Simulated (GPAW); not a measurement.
# TaF3 (Pm-3m) in GPAW: single point with PBE

Aim: the single point of TaF3 with PBE.

All numbers are computed with GPAW 26.7.0; they aren't measurements. Logs are shortened: lines on timing, memory, paths and dates and some standing lists are left out, and cuts for length are marked. The log counts tension as positive stress, the text compression.

**1. The crystal as given**

It takes space group Pm-3m (No. 221, cubic). Conventional cell: a = 3.901 Å, b = 3.901 Å, c = 3.901 Å, α = 90.00°, β = 90.00°, γ = 90.00°. Around Ta (site symmetry m-3m) lie 6 F at 1.95 Å. F (site symmetry 4/mmm) is surrounded by 2 Ta at 1.95 Å.

**2. Single point, PBE**

Contents of run.py:

```python
from ase.dft.bandgap import bandgap
from ase.io import read, write
from ase.units import GPa
from gpaw import GPAW, PW

atoms = read('POSCAR')

calc = GPAW(mode=PW(600),
            xc='PBE',
            kpts={'size': (6, 6, 6), 'gamma': True},
            occupations={'name': 'fermi-dirac', 'width': 0.05},
            nbands=31,
            maxiter=120,
            txt='gpaw.txt')
atoms.calc = calc
energy = atoms.get_potential_energy()
forces = atoms.get_forces()
stress = atoms.get_stress()
calc.write('gs.gpw')
write('result.traj', atoms)
print(f'Energy: {energy:.6f} eV')
print('Forces (eV/A):')
print(forces.round(4))
print('Stress (GPa):', (stress / GPa).round(3))
print('Fermi level:', round(calc.get_fermi_level(), 4), 'eV')
print(f'Gap: {bandgap(calc)[0]:.4f} eV, direct: {bandgap(calc, direct=True)[0]:.4f} eV')
```

Contents of POSCAR:

```
TaF3
1.0
    3.9012000000      0.0000000000      0.0000000000
    0.0000000000      3.9012000000      0.0000000000
    0.0000000000      0.0000000000      3.9012000000
Ta F
1 3
Direct
    0.0000000000      0.0000000000      0.0000000000
    0.0000000000      0.0000000000      0.5000000000
    0.0000000000      0.5000000000      0.0000000000
    0.5000000000      0.0000000000      0.0000000000
```

Potentials or basis: GPAW PAW data sets (gpaw-data 1.2.1), pw.

On the command line:

```console
$ OMP_NUM_THREADS=1 python run.py
```

gpaw.txt:

```text
__  _  _
 | _ |_)|_||  |
 |__||  | ||/\| - 26.7.0

Input parameters:
  mode=PW(ecut=600.0),
  kpts=MonkhorstPack(size=(6, 6, 6), gamma=True),
  maxiter=120,
  nbands=31,
  occupations=Occupations(name='fermi-dirac', width=0.05),
  xc=XC(name='PBE')

Diagonalizing LCAO Hamiltonian
Converting LCAO to pw mode
   .---------.
  /|         |
 * |         |
 | |         |
 | |         |
 F .---------.
 |F         /
 Ta---F----*

Atoms  # Å, Bohr magnetons
|   | symbol |        x |        y |        z |    initial magnetic moments |
|---|--------|----------|----------|----------|-----------------------------|
| 0 |     Ta | 0.000000 | 0.000000 | 0.000000 | ( 0.0000,  0.0000,  0.0000) |
| 1 |      F | 0.000000 | 0.000000 | 1.950600 | ( 0.0000,  0.0000,  0.0000) |
| 2 |      F | 0.000000 | 1.950600 | 0.000000 | ( 0.0000,  0.0000,  0.0000) |
| 3 |      F | 1.950600 | 0.000000 | 0.000000 | ( 0.0000,  0.0000,  0.0000) |

Unit cell  # Å
| periodic |        x |        y |        z |  lengths |    angles |
|----------|----------|----------|----------|----------|-----------|
|      yes | 3.901200 | 0.000000 | 0.000000 | 3.901200 | 90.000000 |
|      yes | 0.000000 | 3.901200 | 0.000000 | 3.901200 | 90.000000 |
|      yes | 0.000000 | 0.000000 | 3.901200 | 3.901200 | 90.000000 |

Number of symmetries: 48
Symmetry operations  # r_c * U_cc + t_c -> r_c
|    | kind |            matrix            |
|----|------|------------------------------|
|  0 |  E   |  1, 0, 0,  0, 1, 0,  0, 0, 1 |
|  1 |  σ   |  1, 0, 0,  0, 1, 0,  0, 0,-1 |
|  2 |  σ   |  1, 0, 0,  0, 0, 1,  0, 1, 0 |
|  3 |  C4  |  1, 0, 0,  0, 0, 1,  0,-1, 0 |
|  4 |  C4  |  1, 0, 0,  0, 0,-1,  0, 1, 0 |
|  5 |  σ   |  1, 0, 0,  0, 0,-1,  0,-1, 0 |
|  6 |  σ   |  1, 0, 0,  0,-1, 0,  0, 0, 1 |
|  7 |  C2  |  1, 0, 0,  0,-1, 0,  0, 0,-1 |
|  8 |  σ   |  0, 1, 0,  1, 0, 0,  0, 0, 1 |
|  9 |  C2  |  0, 1, 0,  1, 0, 0,  0, 0,-1 |
| 10 |  C3  |  0, 1, 0,  0, 0, 1,  1, 0, 0 |
| 11 |  S6  |  0, 1, 0,  0, 0, 1, -1, 0, 0 |
| 12 |  S6  |  0, 1, 0,  0, 0,-1,  1, 0, 0 |
| 13 |  C3  |  0, 1, 0,  0, 0,-1, -1, 0, 0 |
| 14 |  C4  |  0, 1, 0, -1, 0, 0,  0, 0, 1 |
| 15 |  S4  |  0, 1, 0, -1, 0, 0,  0, 0,-1 |
| 16 |  C3  |  0, 0, 1,  1, 0, 0,  0, 1, 0 |
| 17 |  S6  |  0, 0, 1,  1, 0, 0,  0,-1, 0 |
| 18 |  σ   |  0, 0, 1,  0, 1, 0,  1, 0, 0 |
| 19 |  C4  |  0, 0, 1,  0, 1, 0, -1, 0, 0 |
| 20 |  C2  |  0, 0, 1,  0,-1, 0,  1, 0, 0 |
| 21 |  S4  |  0, 0, 1,  0,-1, 0, -1, 0, 0 |
| 22 |  S6  |  0, 0, 1, -1, 0, 0,  0, 1, 0 |
| 23 |  C3  |  0, 0, 1, -1, 0, 0,  0,-1, 0 |
| 24 |  S6  |  0, 0,-1,  1, 0, 0,  0, 1, 0 |
| 25 |  C3  |  0, 0,-1,  1, 0, 0,  0,-1, 0 |
| 26 |  C4  |  0, 0,-1,  0, 1, 0,  1, 0, 0 |
| 27 |  σ   |  0, 0,-1,  0, 1, 0, -1, 0, 0 |
| 28 |  S4  |  0, 0,-1,  0,-1, 0,  1, 0, 0 |
| 29 |  C2  |  0, 0,-1,  0,-1, 0, -1, 0, 0 |
| 30 |  C3  |  0, 0,-1, -1, 0, 0,  0, 1, 0 |
| 31 |  S6  |  0, 0,-1, -1, 0, 0,  0,-1, 0 |
| 32 |  C4  |  0,-1, 0,  1, 0, 0,  0, 0, 1 |
| 33 |  S4  |  0,-1, 0,  1, 0, 0,  0, 0,-1 |
| 34 |  S6  |  0,-1, 0,  0, 0, 1,  1, 0, 0 |
| 35 |  C3  |  0,-1, 0,  0, 0, 1, -1, 0, 0 |
| 36 |  C3  |  0,-1, 0,  0, 0,-1,  1, 0, 0 |
| 37 |  S6  |  0,-1, 0,  0, 0,-1, -1, 0, 0 |
| 38 |  σ   |  0,-1, 0, -1, 0, 0,  0, 0, 1 |
| 39 |  C2  |  0,-1, 0, -1, 0, 0,  0, 0,-1 |
| 40 |  σ   | -1, 0, 0,  0, 1, 0,  0, 0, 1 |
| 41 |  C2  | -1, 0, 0,  0, 1, 0,  0, 0,-1 |
| 42 |  C2  | -1, 0, 0,  0, 0, 1,  0, 1, 0 |
| 43 |  S4  | -1, 0, 0,  0, 0, 1,  0,-1, 0 |
| 44 |  S4  | -1, 0, 0,  0, 0,-1,  0, 1, 0 |
| 45 |  C2  | -1, 0, 0,  0, 0,-1,  0,-1, 0 |
[... 69 lines left out ...]
    |   6p |  0.000 |      -1.396 |    1.349 |
    |   5d |  3.000 |      -3.603 |    1.307 |
    |    d |        |      23.609 |    1.307 |

    Using partial waves for Ta as LCAO basis

  F:
    name:    Fluorine
    Z:       9.0
    valence: 7
    core:    2
    charge:  0.0  # [|e|]
    compensation charges:
      type: gauss
      rc: 0.20  # [Å]
      lmax: 2
    cutoffs:
      filter: 1.14  # [Å]
      core: 0.74  # [Å]
    projectors
    | kind |    occ | energy [eV] | rcut [Å] |
    |------|--------|-------------|----------|
    |   2s |  2.000 |     -29.898 |    0.635 |
    |   2p |  5.000 |     -11.110 |    0.635 |
    |    s |        |      -2.687 |    0.635 |
    |    p |        |      16.102 |    0.635 |
    |    d |        |       0.000 |    0.635 |

    Using partial waves for F as LCAO basis

Reference energy: -432314.683757  # eV

eigensolver:
  PPCG
  Converge bands: occupied
  niter=2

density mixing:
  MSR1-Mixer
  Pratt-step length: 0.05
  Maximum mixing coefficient: 0.75
  Old densities: 10
  SVD Regularization: 0.005
  Good broyden scale: 1.0
  Trust region scale: 1.0
  Backstep threshold: 4.0
  History deletion threshold: 6.0
  Fourier metric: weight=20.0, sigma=0.015

occupation numbers:
  Fermi-Dirac:
    width: 0.0500  # eV

poisson solver:
  ecut: 4800.0  # eV

xc functional:
  name: PBE with 2 nearest neighbor stencil

convergence criteria:
- Maximum [total energy] change in last 3 cyles: 0.0005 eV / valence electron
- Maximum integral of absolute [dens]ity change: 0.0001 electrons / valence electron
- Maximum integral of absolute [eigenst]ate change: 4e-08 eV^2 / valence electron
maximum number of iterations: 120

SCF iterations
|iter     | |      energy | eigst |  dens |
|---------|-|-------------|-------|-------|
|iter:   1| |  -25.146273 | -0.04 |       |
|iter:   2| |  -24.820969 | -2.19 | -1.14 |
|iter:   3| |  -23.899323 | -0.95 | -1.19 |
|iter:   4| |  -23.906364 | -3.29 | -1.72 |
|iter:   5| |  -23.910623c| -3.70 | -2.04 |
|iter:   6| |  -23.911090c| -4.80 | -2.63 |
|iter:   7| |  -23.911104c| -6.26 | -3.49 |
|iter:   8| |  -23.911105c| -7.59c| -4.18c|

Converged in 8 steps
Energy contributions relative to reference atoms: (reference = -432314.683757)

Energy contributions:
  Kinetic:          69.489712
  Coulomb:         -65.112655
  Zero:              0.475264
  External:          0.000000
  Xc:              -28.751881
  Entropy:          -0.023091
  Spinorbit:         0.000000
  ----------------------------
  Free energy:     -23.922650
  Extrapolated:    -23.911105

dipole moment: (-37.090407, -37.090407, -37.090407)  # |e|*Ang

Fermi level: 7.466
Eigenvalues  # (at kpt = [0.000, 0.000, 0.000])
| band index |      eig [eV] | occ [0-2] |
|------------|---------------|-----------|
|          0 |       -62.600 |     2.000 |
|        ... |               |           |
|         12 |        -1.813 |     2.000 |
|         13 |        -1.767 |     2.000 |
|         14 |        -1.767 |     2.000 |
|         15 |        -1.767 |     2.000 |
|         16 |         6.184 |     2.000 |
|         17 |         6.184 |     2.000 |
[... 8 lines left out ...]
|         26 |        16.870 |     0.000 |
|         27 |        16.870 |     0.000 |
|        ... |               |           |
|         30 |        24.166 |     0.000 |

No gap
No difference between direct/indirect transitions

Forces  # eV/Ang
|       x |       y |        z |
|---------|---------|----------|
| 0.00000 | 0.00000 |  0.00000 |  # Ta   0
| 0.00000 | 0.00000 |  0.00000 |  # F    1
| 0.00000 | 0.00000 | -0.00000 |  # F    2
| 0.00000 | 0.00000 |  0.00000 |  # F    3

Stress tensor  # eV/Ang^3
|         x |         y |         z |
|-----------|-----------|-----------|
| -0.161758 | -0.000000 |  0.000000 |
| -0.000000 | -0.161758 |  0.000000 |
|  0.000000 |  0.000000 | -0.161758 |

# Writing to gs.gpw (mode='')
```

Wall time 20 s (1 thread of Arm Neoverse V2, shared host); peak memory 0.17 GiB.

What came out:

```
Free energy            : -23.9227 eV
Pressure               : 25.9 GPa
Band gap on the k mesh : none (metal or under the smearing width)
```

Levels at points of the mesh, in eV from the Fermi level:
```
           k point  band 14  band 15  band 16  band 17  band 18  band 19  band 20  band 21
(0.00, 0.00, 0.00)    -9.23    -9.23    -9.23    -1.28    -1.28    -1.28    -0.51     2.59
(0.50, 0.00, 0.00)    -9.42    -9.24    -9.24    -1.19     0.33     0.33     2.24     2.37
(0.50, 0.50, 0.00)    -9.66    -9.66    -8.61     0.43     0.43     1.46     3.29     4.84
(0.50, 0.50, 0.50)    -8.60    -8.60    -8.60     1.73     1.73     1.73     3.64     7.45
```

Caveat: the cutoff is short for stress and forces, so pressures can be off by a GPa or more; so large a pressure means that the cell lies far from this level's equilibrium, or that cutoff or potentials fall short. Spin-orbit coupling is left out, which matters for the levels of Ta.
